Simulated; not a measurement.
Fe2O3 (Hematite):

```
Fe O
1.0
     2.51900    1.45435    4.59067
    -2.51900    1.45435    4.59067
     0.00000   -2.90869    4.59067
Fe O
4 6
Direct
  0.35530 0.35530 0.35530
  0.14470 0.14470 0.14470
  0.64470 0.64470 0.64470
  0.85530 0.85530 0.85530
  0.55590 0.25000 0.94410
  0.25000 0.94410 0.55590
  0.94410 0.55590 0.25000
  0.44410 0.75000 0.05590
  0.75000 0.05590 0.44410
  0.05590 0.44410 0.75000
```

| Item | Value |
| --- | --- |
| Program | unnamed code |
| Task | relaxation of cell and atoms |
| Functional | revPBE |
| Potentials or basis | built-in PAW |
| Cutoff | 420 eV (not typed: the program's choice for these potentials) |
| k mesh | 7 × 7 × 7 |
| Occupations | fermi-dirac, width 0.05 eV |
| Spin | collinear spin, ferromagnetic start |
| Starting moments | [3.0, 3.0, 3.0, 3.0, 0.0, 0.0, 0.0, 0.0, 0.0, 0.0] μB |

At the start: volume 10.09 Å³/atom.

Q: Where does the relaxation end?

A: It ends after 12 steps and the volume is 8.92 Å³/atom (-11.6 %); space group R-3c (No. 167, to 0.05 Å); moment 4.00 μB per cell.

The path:
| step | energy change (eV) | largest force (eV/Å) | volume (Å³) |
| --- | --- | --- | --- |
| 1 | 0.0000 | 0.7737 | 100.91 |
| 2 | -0.1215 | 0.5970 | 101.72 |
| 3 | -0.2214 | 0.2129 | 101.28 |
| 4 | -0.3908 | 0.1743 | 95.99 |
| 5 | -0.5195 | 0.2977 | 92.30 |
| 6 | -0.6160 | 0.1573 | 90.19 |
| 7 | -0.6361 | 0.1794 | 89.41 |
| 8 | -0.6505 | 0.0508 | 89.02 |
| 9 | -0.6510 | 0.0021 | 89.41 |
| 10 | -0.6204 | 0.0022 | 89.41 |
| 11 | -0.6218 | 0.0002 | 89.21 |
| 12 | -0.6209 | 0.0002 | 89.21 |

Final structure:
```
Fe O
1.0
     2.40286    1.38729    4.46030
    -2.40286    1.38729    4.46030
     0.00000   -2.77459    4.46030
Fe O
4 6
Direct
  0.34547 0.34547 0.34547
  0.15453 0.15453 0.15453
  0.65453 0.65453 0.65453
  0.84547 0.84547 0.84547
  0.56274 0.25000 0.93726
  0.25000 0.93726 0.56274
  0.93726 0.56274 0.25000
  0.43726 0.75000 0.06274
  0.75000 0.06274 0.43726
  0.06274 0.43726 0.75000
```

Caveat: the plane-wave basis is chosen anew once the cell has moved, so the energies of steps on either side of that aren't comparable; the pressure holds a Pulay correction of +0.8 GPa for the finite cutoff; the volume moved by -12 % from the deposited cell, more than functionals usually miss; only a ferromagnetic start was run, and an antiferromagnetic order may lie lower in energy; the PAW data sets come from PBE, with cores solved anew for the run's functional, which leaves a small shift of forces and pressure.

Timing: the revPBE cell relaxation behind this (10 atoms in its input) took 4.7 min of wall time on 4 threads of Intel Xeon at 2.7 GHz, with a peak memory of 0.86 GiB. Command: `dft run input.yaml --threads 4 --pin off --max-ram 11264MiB --backend cpu --events-out ev --progress --plain --runs-dir out`. The host was shared, and the program was a development build.
